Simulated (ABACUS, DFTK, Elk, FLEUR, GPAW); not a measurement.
## Fitting the PBEsol energy curve of KCl

The structure is cubic, space group Fm-3m (No. 225). The conventional cell has a = 6.293 Å, b = 6.293 Å, c = 6.293 Å, α = 90.00°, β = 90.00°, γ = 90.00°. Around K (site symmetry m-3m) lie 6 Cl at 3.15 Å. Around Cl (site symmetry m-3m) lie 6 K at 3.15 Å.

The cell was scaled at fixed shape and fractions and run with ABACUS, PseudoDojo NC SR 0.4.1 PBEsol standard, plane waves, cutoff 1007 eV; PBEsol, k mesh 7 × 7 × 7 on the cell of 2 atoms, fermi-dirac occupations of 0.05 eV, no spin polarisation, no spin-orbit coupling. Energies are those that the program minimises, any entropy of the smearing included.

| V (Å³/atom) | energy over the lowest row (meV/atom) |
| --- | --- |
| 29.2819 | 2.551 |
| 29.9049 | 0.463 |
| 30.5279 | 0.000 |
| 31.1509 | ? |
| 31.7739 | 3.219 |
| 32.3969 | 6.588 |
| 33.0200 | 10.953 |

Question: Fit the third-order Birch-Murnaghan form, give V0, B0 and B′, and predict the energy left open.

Answer: With y = (V0/V)^(2/3), E = E0 + (9 V0 B0/16) [(y - 1)³ B′ + (y - 1)² (6 - 4y)]. Least squares through the rows shown give V0 = 30.4059 Å³/atom, E0 = -0.028 meV, B0 = 18.45 GPa (1 eV/Å³ = 160.218 GPa) and B′ = 4.98, with a largest miss of 0.002 meV. At V = 31.1509 the form with these constants gives 0.974 meV; the run gave 0.973 meV an atom. Other set-ups at this level, from all their volumes (Å³/atom, GPa): DFTK, PseudoDojo SR PBEsol 0.4.1 standard (PBEsol): V0 30.406, B0 18.45; Elk, all-electron APW+lo, large basis: V0 30.424, B0 18.43; FLEUR, all-electron, FLAPW: V0 30.429, B0 18.5; GPAW, PAW data sets generated for this functional: V0 30.396, B0 18.79. Measured volume: 31.15 Å³/atom at 298.15 K (a printed reference work), so the fit lies -2.4 % from it. The runs are for a static lattice.

Wall-clock times with 2 atoms in the input, where recorded: PBEsol equation of state in GPAW, 1.9 min on one thread. Each time covers all that its run computed. The hosts were shared, so the times are rough.
